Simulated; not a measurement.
## TaAl3: the effect of target pressure

Crystal: TaAl3.

```
CELL_PARAMETERS angstrom
-1.92060 1.92060 4.27010
1.92060 -1.92060 4.27010
1.92060 1.92060 -4.27010
ATOMIC_POSITIONS crystal
Ta 0.50000 0.50000 0.00000
Al 0.25000 0.75000 0.50000
Al 0.75000 0.25000 0.50000
Al 0.00000 0.00000 0.00000
```

Alike in all runs:

* Program: an electronic-structure code
* Task: relaxation of cell and atoms
* Functional: PBEsol
* Potentials or basis: all-electron LAPW, scalar-relativistic
* Basis error allowed: 0.002 eV/atom
* k mesh: 10 × 10 × 10
* Occupations: fermi-dirac, width 0.05 eV
* Spin: no spin polarisation

Each run relaxes the cell or the atoms first.

```csv
target pressure,relaxed volume (Å³/atom)
0 GPa,15.57
5 GPa,15.05
10 GPa,?
20 GPa,13.87
30 GPa,13.28
```

Problem. What does the run with target pressure 10 GPa give?

Solution. Relaxed volume 14.61 Å³/atom.

Worked out: In Murnaghan's law V^(-B') rises as a straight line in P. The other rows fit best with B' = 3.7, V0 = 15.57 Å³/atom and B0 = 139 GPa, which gives 14.60 Å³/atom at 10 GPa, against the run's 14.61.

Caveats: the volume moved by over 15 % (some runs).

Timing: 5 timed runs behind this (PBEsol cell relaxation; inputs of 4 atoms) needed 54 to 77 s of wall time each (median 76 s), on 2 threads of Arm Neoverse V2. The hosts were shared, so the times are rough. The program was a development build.
